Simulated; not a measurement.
**CuO: predicting SCF behaviour**

System: CuO, an experimental structure (space group C2/c); the cell holds 4 atoms. Source: COD entry 9016105; the sample's temperature and pressure aren't taken into account, and it need not be the stable phase.

```
Cu O
1.0
     2.34165   -1.71040    0.00000
     2.34165    1.71040    0.00000
    -0.85251    0.00000    5.05806
Cu O
2 2
Direct
  0.00000 0.50000 0.00000
  0.50000 0.00000 0.50000
  0.58210 0.41790 0.25000
  0.41790 0.58210 0.75000
```

Site labels below count the atoms in this order, from 1.

Level of theory: DFT, PBE, PAW, plane waves, scalar-relativistic.

| Setting | Value |
| --- | --- |
| Plane-wave cutoff | 420 eV |
| k-point mesh | 7×7×4 (Γ-centred) |
| Occupations | Fermi–Dirac smearing, 0.1 eV |
| Valence electrons | 50 |
| Spin | collinear, starting moments Cu1 1.00, Cu2 1.00 μB |

The total moment includes the space between the atomic spheres.

The starting density is a sum of atomic densities. β is the mixing step of the charge; the magnetisation has a step of its own, which the program sets unless it is named.

A semilocal functional without U tends to delocalise d and f electrons, and can give a metal where the real compound is an insulator. Only one magnetic start was run, with no search, so the state need not be the lowest.

Default run: converged in 19 iterations, non-magnetic, no gap on the k-mesh. The search for lower states is off, and runs that name a mixer don't switch to direct minimisation.

What happens with one k-point (Gamma), no switch to direct minimisation (limit 50 iterations)?

Converged in 24 iterations: free energy shifted by +979 meV/atom, forces change by up to 0.845 eV/Å, pressure 8.2 GPa against 5.8, moments Cu1 0.39, Cu2 0.39, O3 0.48, O4 0.48 μB against Cu1 0.00, Cu2 0.00.

Change to k-point mesh 4x4x2 (limit 50 iterations). Does it converge, and to what?

Converged in 21 iterations: free energy shifted by -9.8 meV/atom, forces change by up to 0.022 eV/Å, pressure 5.7 GPa against 5.8.

Change to Broyden, β 0.5, history 3, no preconditioner (limit 50 iterations). Does it converge, and to what?

Converged in 23 iterations: the same free energy.

Rank these settings by the iterations they needed, fewest first.
A. MSR1 mixing, preconditioner Kerker
B. Broyden, β 0.5, history 3, no preconditioner
C. Broyden, β 0.1, history 8, no preconditioner

A (19), B (23), C (49).

Cost: 6 timed runs behind this (inputs of 4 atoms) took 0.64 to 14 s of wall time each (median 6.3 s), on 2 threads of AMD EPYC 7B13 (Zen 3). Launch command: `dft run input.yaml --threads 2 --pin off --max-ram 5120MiB --backend cpu --events-out ev --progress --plain --runs-dir out`. The hosts were shared, and the program was a development build.
